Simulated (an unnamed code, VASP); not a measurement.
This is a calculation of HgS for VASP 6.6.1.

File INCAR:

```
SYSTEM = HgS
  ALGO = Normal
  EDIFF = 1E-7
  EDIFFG = -0.02
  ENCUT = 580
  GGA = PE
  IBRION = 2
  ISIF = 3
  ISMEAR = -1
  LASPH = .True.
  LCHARG = .False.
  LREAL = .False.
  LWAVE = .False.
  NELM = 80
  NSW = 40
  PREC = Accurate
  SIGMA = 0.05
```

The input KPOINTS:

```
k-points
0
Gamma
  8 8 8
  0 0 0
```

POSCAR

```
HgS
1.0
    0.0000000000      2.9258500000      2.9258500000
    2.9258500000      0.0000000000      2.9258500000
    2.9258500000      2.9258500000      0.0000000000
Hg S
1 1
Direct
    0.0000000000      0.0000000000      0.0000000000
    0.7500000000      0.7500000000      0.7500000000
```

Potentials or basis: VASP PAW PBE potentials, release 64 (Hg, S).

Run with:

```bash
$ cat potpaw_PBE.64/Hg/POTCAR potpaw_PBE.64/S/POTCAR > POTCAR
$ mpirun -np 1 vasp_std > vasp.out
```

Question: Set up the same calculation for the unnamed code. Potentials there: unnamed-code PAW.

Answer: As run (the cutoff follows the program's own potentials):

File input.yaml:

```yaml
crystal:
  lattice:
    - [0.0, 2.92585, 2.92585]
    - [2.92585, 0.0, 2.92585]
    - [2.92585, 2.92585, 0.0]
  atoms:
    - { symbol: Hg, position: [0.0, 0.0, 0.0] }
    - { symbol: S, position: [0.75, 0.75, 0.75] }
hamiltonian:
  xc: pbe
  pseudopotentials: { kind: paw }
kpoints:
  mp_grid: { grid: [8, 8, 8] }
scf:
  occupations: { method: fermi_dirac, width: 0.05 }
output:
  forces: true
  stress: true
relax:
  f_tol: 0.01
  max_steps: 40
  cell: { stress_tol: 0.05 }
```

Potentials or basis: unnamed-code PAW.

Launch:

```bash
$ dft run input.yaml --threads 2 --pin off --max-ram 5632MiB --backend cpu --events-out ev --progress --plain --runs-dir out
```

Both were run:

|  | VASP | unnamed code | unnamed code less VASP |
| --- | --- | --- | --- |
| relaxed volume (Å³/atom) | 27.01 | 26.89 | -0.120 |
| relaxed cell length with the largest relative difference (Å) | 4.243 | 4.237 | -0.0063 |
| energy change over the relaxation (meV/atom) | -26 | -23 | +3.5 |

The two sets of potentials don't hold the same shells in valence.

Caveats: the plane-wave basis is chosen anew once the cell has moved, so the energies of steps on either side of that aren't comparable (unnamed code). Spin-orbit coupling is left out, which matters for the levels of Hg. Zero-point motion and thermal expansion aren't in these numbers. PBE usually gives volumes a little too large and moduli too small.

Run times:

|  | VASP | unnamed code |
| --- | --- | --- |
| wall time | not given | 4.1 s |
| run on | 1 core | 2 threads |
| processor | AMD EPYC 7R43 (Zen 3) | Arm Neoverse V1 |
| launch command | `mpirun -np 1 vasp_std > vasp.out` | `dft run input.yaml --threads 2 --pin off --max-ram 5632MiB --backend cpu --events-out ev --progress --plain --runs-dir out` |

Each time is that of a single run on a host shared with other jobs, which can slow it. The unnamed code's time covers its whole relaxation, of 4 steps. The unnamed code was a development build. These times show the scale of the cost.
